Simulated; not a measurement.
# CsH: how the settings move a single-point run

Question: which choices in the input matter for CsH?

Method: reference: DFT, r2SCAN, all-electron LAPW, scalar-relativistic.

### 1 The starting structure

Symmetry: Pm-3m, No. 221, cubic system. The conventional cell has a = 3.767 Å, b = 3.767 Å, c = 3.767 Å, α = 90.00°, β = 90.00°, γ = 90.00°. Around Cs (site symmetry m-3m) lie 8 H at 3.26 Å. H (site symmetry m-3m) is surrounded by 8 Cs at 3.26 Å.

Structure file:

```
CELL_PARAMETERS angstrom
3.76680 0.00000 0.00000
0.00000 3.76680 0.00000
0.00000 0.00000 3.76680
ATOMIC_POSITIONS crystal
Cs 0.00000 0.00000 0.00000
H 0.50000 0.50000 0.50000
```

### 2 The reference run

input.yaml reads:

```yaml
crystal:
  lattice:
    - [3.7668020984, 0.0, 0.0]
    - [0.0, 3.7668020984, 0.0]
    - [0.0, 0.0, 3.7668020984]
  atoms:
    - { symbol: Cs, position: [0.0, 0.0, 0.0] }
    - { symbol: H, position: [0.5, 0.5, 0.5] }
kpoints:
  mp_grid: { grid: [8, 8, 8] }
scf:
  occupations: { method: fermi_dirac, width: 0.01 }
hamiltonian:
  xc: r2scan
  pseudopotentials: { kind: all_electron, lapw: { basis_error: 0.0005 } }
output:
  forces: true
  stress: true
  eigenvalues: true
```

Started as:

```bash
$ dft run input.yaml --threads 1 --pin off --max-ram 2048MiB --backend cpu --events-out ev --progress --plain --runs-dir out
```

### 3 Changed: symmetry.detect false, mp_grid.grid [4, 4, 4]

input.yaml, as its differences from that of step 2:

```diff
@@ -8,4 +8,5 @@
     - { symbol: H, position: [0.5, 0.5, 0.5] }
+  symmetry: { detect: false }
 kpoints:
-  mp_grid: { grid: [8, 8, 8] }
+  mp_grid: { grid: [4, 4, 4] }
 scf:
```

Q: Predict the outcome of this session. Wanted: for each run, ending; energy change; pressure; gap; force.

**Answer**, as computed:

| run | ending | energy change | pressure (GPa) | gap (eV) | force (eV/Å) | cycles | time |
| --- | --- | --- | --- | --- | --- | --- | --- |
| reference | converged | 0 | 0.6 | 3.17 | 0.00 | 8 | 4.6 s |
| 1: symmetry.detect false, mp_grid.grid [4, 4, 4] | converged | +0.7 meV/atom | 0.6 | 3.17 | 0.00 | 8 | 6.5 s |

Residual by cycle in the longest SCF loop of each run; runs are numbered as in the table. The quantity is the density residual dr2, in eV.

| cycle | reference | run 1 |
| --- | --- | --- |
| 1 | 0.765 | 0.765 |
| 2 | 0.19 | 0.19 |
| 3 | 0.0215 | 0.0214 |
| 4 | 0.00179 | 0.00176 |
| 5 | 6.8e-5 | 6.6e-5 |
| 6 | 6.5e-6 | 6.3e-6 |
| 7 | 4.6e-7 | 4.4e-7 |
| 8 | 4.7e-9 | 4.6e-9 |

What this shows: Changing the use of symmetry and k-point mesh moves the energy by +0.7 meV/atom. Sampling errors of the energy have no fixed sign. Cost: 6.5 s against 4.6 s. The gap of the reference lacks spin-orbit coupling, though the cell holds Cs.

These are semilocal Kohn-Sham gaps, which aren't the measured quantity. Such gaps usually fall short of the measured ones.
